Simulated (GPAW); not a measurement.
## NbW in GPAW: the effect of strain uniaxial z

Crystal: NbW.

```
W Nb
1.0
     1.61743   -2.27363    0.00000
     1.61743    2.27363    0.00000
     0.00000    0.00000    4.41455
W Nb
1 1
Direct
  0.50000 0.50000 0.50000
  0.00000 0.00000 0.00000
```

The cell comes from a database or a generator and needn't be the stable form of this composition.

Alike in all runs:

```yaml
Program: GPAW 26.7.0
Task: single point
Functional: PBEsol
Potentials_or_basis: PAW data sets generated in the run's folder for this functional
Cutoff: 600 eV
Basis: pw
k_mesh: 9 × 9 × 5
Occupations: fermi-dirac, width 0.05 eV
Spin: no spin polarisation
Maxiter: 150
```

| strain uniaxial z | pressure (GPa) |
| --- | --- |
| -0.04 | 2.9 |
| -0.02 | -2.5 |
| -0.01 | -5.0 |
| 0 | ? |
| 0.01 | -9.3 |
| 0.02 | -11.3 |
| 0.04 | -14.9 |

Problem. What does the run with strain uniaxial z 0 give?

Solution. Pressure -7.3 GPa.

Worked out: A parabola through the other rows of the pressure, of slope -222 GPa per unit of strain uniaxial z there, gives -7.2 GPa, against the run's -7.3.

Caveats: the density grid can change from cell to cell, which puts small steps into energies and stress.

Time and hardware: 7 timed runs behind this (PBEsol single point; inputs of 2 atoms) took 38 to 43 s of wall time each (median 41 s), on one thread of Arm Neoverse V1. The hosts were shared, so the times are rough.
